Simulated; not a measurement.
**GdB2: relaxation of cell and atoms with LDA+U**

The system is GdB2.

```
Gd B
1.0
     3.30203    0.00000    0.00000
    -1.65102    2.85964    0.00000
     0.00000    0.00000    3.94602
Gd B
1 2
Cartesian
  0.0000 0.0000 0.0000
  0.0000 1.9064 1.9730
  1.6510 0.9532 1.9730
```

The cell comes from a database or a generator and needn't be the stable form of this composition.

```yaml
Program: an electronic-structure code
Task: relaxation of cell and atoms
Functional: LDA
Potentials_or_basis: built-in PAW
Cutoff: "420 eV (not typed: the program's choice for these potentials)"
k_mesh: 9 × 9 × 7
Occupations: fermi-dirac, width 0.05 eV
Spin: collinear spin, ferromagnetic start
Starting_moments: "[7.0, 0.0, 0.0] μB"
Hubbard_terms: Gd f U = 1 eV
Hubbard_projectors: ortho-atomic (the default)
Double_counting: fll (the default)
```

```
Relaxed volume                         : 11.73 Å³/atom
Relaxed cell                           : a = 3.238 Å, b = 3.238 Å, c = 3.875 Å, α = 90.00°, β = 90.00°, γ = 120.00°
Space group after relaxing (to 0.05 Å) : P6/mmm (No. 191)
Energy gained by relaxing              : 18.7 meV/atom
Ionic steps                            : 9
Pressure after relaxing                : 0.0 GPa
Band gap on the k mesh                 : none (metal or under the smearing width)
Net moment                             : 7.23 μB per cell
Absolute moment                        : 7.26 μB per cell
Site moments                           : Gd +6.96; B -0.00 μB
```

Step by step:
| step | energy change (eV) | largest force (eV/Å) | volume (Å³) |
| --- | --- | --- | --- |
| 1 | 0.0000 | 0.0000 | 37.26 |
| 2 | -0.0206 | 0.0000 | 34.19 |
| 3 | -0.0547 | 0.0000 | 35.07 |
| 4 | -0.0579 | 0.0000 | 35.24 |
| 5 | -0.0579 | 0.0000 | 35.20 |
| 6 | -0.0562 | 0.0000 | 35.20 |
| 7 | -0.0563 | 0.0000 | 35.19 |
| 8 | -0.0562 | 0.0000 | 35.19 |
| 9 | -0.0562 | 0.0000 | 35.19 |

Final structure:
```
Gd B
1.0
     3.23812    0.00000    0.00000
    -1.61906    2.80430    0.00000
     0.00000    0.00000    3.87520
Gd B
1 2
Cartesian
  0.0000 0.0000 0.0000
  0.0000 1.8695 1.9376
  1.6191 0.9348 1.9376
```

Levels at points of the mesh, in eV from the Fermi level:
Spin up:
```tsv
k point	band 13	band 14	band 15	band 16	band 17	band 18	band 19	band 20
(0.00, 0.00, 0.00)	-1.28	-0.80	-0.80	-0.80	5.17	5.17	5.94	5.94
```
Spin down:
```csv
k point,band 4,band 5,band 6,band 7,band 8,band 9,band 10,band 11,band 12,band 13
"(0.00, 0.00, 0.00)",-18.27,-10.57,-0.88,-0.56,-0.56,-0.51,1.52,2.08,2.08,2.11
```

Eigenvalues of the final occupation matrices:
```csv
site,spin,trace,eigenvalues
site 1,1,6.97,0.99 0.99 1.00 1.00 1.00 1.00 1.00
site 1,2,0.08,0.00 0.01 0.01 0.01 0.01 0.02 0.02
```

It took 30 s on 2 threads of Arm Neoverse V1, on a shared host, peak memory 0.43 GiB.

Caveat: the magnetic or orbital state may not be the lowest; the plane-wave basis is chosen anew once the cell has moved, so the energies of steps on either side of that aren't comparable; spin-orbit coupling is left out, which moves the levels of the heavy elements; a cell with one magnetic atom can't hold antiferromagnetic order, which such compounds often take; the PAW data sets come from PBE, with cores solved anew for the run's functional, which leaves a small shift of forces and pressure. The state reached can hang on the start; a lower one may exist.
